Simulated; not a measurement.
Write the native input for the program that does the following.

```
Task                : relaxation of cell and atoms
Functional          : PBEsol
Potentials or basis : built-in PAW
Cutoff              : 420 eV (not typed: the program's choice for these potentials)
k mesh              : 5 × 5 × 7
Occupations         : fermi-dirac, width 0.05 eV
Spin                : no spin polarisation
Hubbard terms       : Ru d U = 3 eV, Zr d U = 3 eV
Hubbard projectors  : ortho-atomic (the default)
Double counting     : fll (the default)
```

The system is ZrPRu.

```
CELL_PARAMETERS angstrom
6.45438 0.00000 0.00000
-3.22719 5.58966 0.00000
0.00000 0.00000 3.80105
ATOMIC_POSITIONS crystal
Ru 0.00000 0.24439 0.50000
Ru 0.24439 0.00000 0.50000
Ru 0.75561 0.75561 0.50000
Zr 0.00000 0.58407 0.00000
Zr 0.58407 0.00000 0.00000
Zr 0.41593 0.41593 0.00000
P 0.00000 0.00000 0.00000
P 0.33333 0.66667 0.50000
P 0.66667 0.33333 0.50000
```

The cell is a database's computed one.

One way to write it, as run:

input.yaml

```yaml
crystal:
  lattice:
    - [6.4543810399, 0.0, 0.0]
    - [-3.22719052, 5.5896579463, 0.0]
    - [0.0, 0.0, 3.80104855]
  atoms:
    - { symbol: Ru, position: [0.0, 0.24439269, 0.5] }
    - { symbol: Ru, position: [0.24439269, 0.0, 0.5] }
    - { symbol: Ru, position: [0.75560731, 0.75560731, 0.5] }
    - { symbol: Zr, position: [0.0, 0.58407478, 0.0] }
    - { symbol: Zr, position: [0.58407478, 0.0, 0.0] }
    - { symbol: Zr, position: [0.41592522, 0.41592522, 0.0] }
    - { symbol: P, position: [0.0, 0.0, 0.0] }
    - { symbol: P, position: [0.3333333333, 0.6666666667, 0.5] }
    - { symbol: P, position: [0.6666666667, 0.3333333333, 0.5] }
hamiltonian:
  xc: pbesol
  pseudopotentials: { kind: paw }
  hubbard:
    sites:
      - { species: Ru, l: d, u_eff: 3.0 }
      - { species: Zr, l: d, u_eff: 3.0 }
kpoints:
  mp_grid: { grid: [5, 5, 7] }
scf:
  occupations: { method: fermi_dirac, width: 0.05 }
output:
  forces: true
  stress: true
  eigenvalues: true
relax:
  f_tol: 0.01
  max_steps: 40
  cell: { stress_tol: 0.05 }
```

Potentials or basis: built-in PAW.

The run is started by

```bash
$ dft run input.yaml --threads 4 --pin off --max-ram 11264MiB --backend cpu --events-out ev --progress --plain --runs-dir out
```

It gave:

```json
{
  "Relaxed volume": "15.08 Å³/atom",
  "Relaxed cell": "a = 6.407 Å, b = 6.407 Å, c = 3.818 Å, α = 90.00°, β = 90.00°, γ = 120.00°",
  "Space group after relaxing (to 0.05 Å)": "P-62m (No. 189)",
  "Energy gained by relaxing": "2.5 meV/atom",
  "Ionic steps": "7",
  "Pressure after relaxing": "0.0 GPa",
  "Band gap on the k mesh": "none (metal or under the smearing width)"
}
```

Caveat: the plane-wave basis is chosen anew once the cell has moved, so the energies of steps on either side of that aren't comparable; U without spin polarisation on a metal has little footing; the PAW data sets come from PBE, with cores solved anew for the run's functional, which leaves a small shift of forces and pressure; the U is typed as a test and isn't derived for this compound.

It took 33 s on 4 threads of Arm Neoverse V2, on a shared host, peak memory 0.65 GiB.
